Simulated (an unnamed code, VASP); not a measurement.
**One calculation of HgS, two programs**

The input INCAR:

```
SYSTEM = HgS
PREC = Accurate
ENCUT = 520
EDIFF = 1E-7
ISMEAR = 0
SIGMA = 0.1
LREAL = .FALSE.
LASPH = .TRUE.
NELM = 60
ALGO = Normal
ISIF = 2
LWAVE = .FALSE.
LCHARG = .FALSE.
GGA = PE
IVDW = 12
NBANDS = 16
```

Contents of KPOINTS:

```
regular mesh
0
G
  14 14 14
  0 0 0
```

Contents of POSCAR:

```
HgS
1.0
    0.0000000000      2.7446653770      2.7446653770
    2.7446653770      0.0000000000      2.7446653770
    2.7446653770      2.7446653770      0.0000000000
Hg S
1 1
Direct
    0.0000000000      0.0000000000      0.0000000000
    0.5000000000      0.5000000000      0.5000000000
```

Input for the unnamed code:

```yaml
crystal:
  lattice:
    - [0.0, 2.744665377, 2.744665377]
    - [2.744665377, 0.0, 2.744665377]
    - [2.744665377, 2.744665377, 0.0]
  atoms:
    - { symbol: Hg, position: [0.0, 0.0, 0.0] }
    - { symbol: S, position: [0.5, 0.5, 0.5] }
basis:
  ecutwfc: 420
kpoints:
  mp_grid: { grid: [14, 14, 14] }
  band_path:
    path:
      - [[0.0, 0.0, 0.0], [0.5, 0.0, 0.5], [0.625, 0.25, 0.625]]
      - [[0.375, 0.375, 0.75], [0.0, 0.0, 0.0], [0.5, 0.5, 0.5], [0.5, 0.25, 0.75], [0.5, 0.0, 0.5]]
    npoints: 14
hamiltonian:
  xc: pbe
  dispersion: d3bj
scf:
  occupations: { method: gaussian, width: 0.1 }
  n_extra_bands: 6
output:
  forces: true
  stress: true
  eigenvalues: true
  populations: true
  dos: { projected: true, de: 0.02, nscf_kmesh: { grid: [21, 21, 21] } }
  bader: true
```

Measurements of this composition are mostly on another form, of space group No. 152.

Alike in both runs: task single point; functional PBE; dispersion D3(BJ); k mesh 14 × 14 × 14; occupations gaussian, width 0.1 eV; no spin polarisation.

|  | VASP | unnamed code |
| --- | --- | --- |
| version | VASP 6.6.1 | unnamed code |
| potentials or method | VASP PAW PBE potentials, release 64 (Hg, S) | scalar-relativistic, plane waves, PAW |
| plane-wave cutoff (eV) | 520 | 420 |
| valence electrons in the cell | 18 | 26 |

VASP gave:

| Quantity | Value |
| --- | --- |
| gap on the k mesh at the Fermi level (eV) | none |
| pressure (GPa) | 0.4 |
| dispersion energy (meV/atom) | -397.1 |

Q: Estimate the unnamed code's values.

A: gap on the k mesh at the Fermi level (eV): none; pressure (GPa): 0.0; dispersion energy (meV/atom): -397.2.

A gap of «none» marks a metal or a gap that the smearing closes. The functional is the same, so the differences come from potentials, cutoffs and numerics. The two sets of potentials don't hold the same shells in valence.

Caveats: pairwise dispersion overbinds metals, which lowers pressure and volume. Spin-orbit coupling is left out, which matters for the levels of Hg.

Run times:

- unnamed code: 23 s of wall time on 1 thread of an Arm Neoverse V1, started by `dft run input.yaml --threads 1 --pin off --max-ram 2560MiB --backend cpu --events-out ev --progress --plain --runs-dir out`.

Each time is that of a single run on a shared host, so it is rough. A time includes anything else that the run computed. The unnamed code was a development build.
